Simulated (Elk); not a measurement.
**Deep levels in Te**

```
CELL_PARAMETERS angstrom
-2.95779 3.87597 1.53515
2.95779 -3.87597 1.53515
2.95779 3.87597 -1.53515
ATOMIC_POSITIONS crystal
Te 0.99907 0.24907 0.75000
Te 0.00093 0.75093 0.25000
```

Atom numbers follow the list: Te1, Te2.

The conventional cell has a = 5.916 Å, b = 7.752 Å, c = 3.070 Å, α = 90.00°, β = 90.00°, γ = 90.00°. Te (atom 1) has 4 Te at 2.96 to 3.07 Å as nearest neighbours.

The cell is the one relaxed in the Materials Project (mp-9924), not relaxed further here; entries there can be hypothetical.

These are results of DFT, PBE, all-electron APW+lo, Dirac cores, scalar-relativistic bands in Elk 11.2.3 with local patches, not measurements.

The runs use a Γ-centred 11×11×11 k mesh, Fermi–Dirac smearing of 0.0816 eV, R·Kmax = 8 on the mean sphere radius, lmax = 10, no spin polarisation; no run of a second program bears this one out, and levels, gaps and moments can depend on Elk's basis and start.

Levels are Kohn–Sham eigenvalues in eV below the Fermi level. Cores are solved by the Dirac equation on point nuclei, without Breit or QED terms; the bands are scalar-relativistic. These are initial-state values: measured binding energies are usually larger (except deep s levels of the heaviest atoms), while splittings and shifts carry over better.

Te1 (sphere radius 2.58 bohr, 49.79 e inside): 1s 31602.5, 2s 4840.8, 2p1/2 4535.0, 2p3/2 4260.5, 3s 959.63, 3p1/2 833.94, 3p3/2 782.78, 3d3/2 561.17, 3d5/2 550.47, 4s 159.55, 4p1/2 116.36, 4p3/2 106.65

What are the spin–orbit splittings of the core shells of Te1?

2p 274.5 eV, 3p 51.2 eV, 3d 10.7 eV, 4p 9.7 eV.

Shifts from these values (positive: deeper below the Fermi level) under changes of the run:

```csv
change,Te1 1s (eV),Te1 4p3/2 (eV)
volume scaled by 0.9405,+0.05,+0.08
volume scaled by 1.03,-0.02,-0.03
```

Time and hardware: 3 timed runs behind this (inputs of 2 atoms) took 2.3 to 4.1 min of wall time each, on one thread (processor not recorded).
